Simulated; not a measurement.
## V: the effect of functional

The system is V.

```
V
1.0
     2.63857    0.00000    0.00000
    -1.31928    2.28506    0.00000
     0.00000    0.00000    4.78549
V
2
Direct
  0.33333 0.66667 0.25000
  0.66667 0.33333 0.75000
```

This isn't the form of V at room conditions, which is bcc.

The cell isn't the ideal one: volume scaled by 1.04.

Alike in all runs:

| Property | Result |
| --- | --- |
| Program | unnamed code |
| Task | single point |
| Potentials or basis | all-electron LAPW, scalar-relativistic |
| Cutoff | 254 eV (chosen from the basis error) |
| Basis error allowed | 0.001 eV/atom |
| k mesh | 12 × 12 × 6 |
| Occupations | fermi-dirac, width 0.05 eV |
| Spin | collinear spin, ferromagnetic start |
| Starting moments | [2.0, 2.0] μB |

```tsv
functional	pressure (GPa)	moment (μB)
LDA	?	?
PBEsol	-13.0	0.00
r2SCAN	-8.3	0.83
```

Question: What does the run with functional LDA give?

Answer: Pressure -18.2 GPa; moment 0.00 μB.

Caveats: the starting moments weren't kept (some runs).

Wall-clock times with 2 atoms in the input: LDA single point, 16 s on 2 threads of Arm Neoverse V1; PBEsol single point, 16 s on 2 threads of Arm Neoverse V2; r2SCAN single point, 39 s on 2 threads of Arm Neoverse V1. This isn't a like-for-like benchmark. The hosts were shared, so the times are rough. The program was a development build.
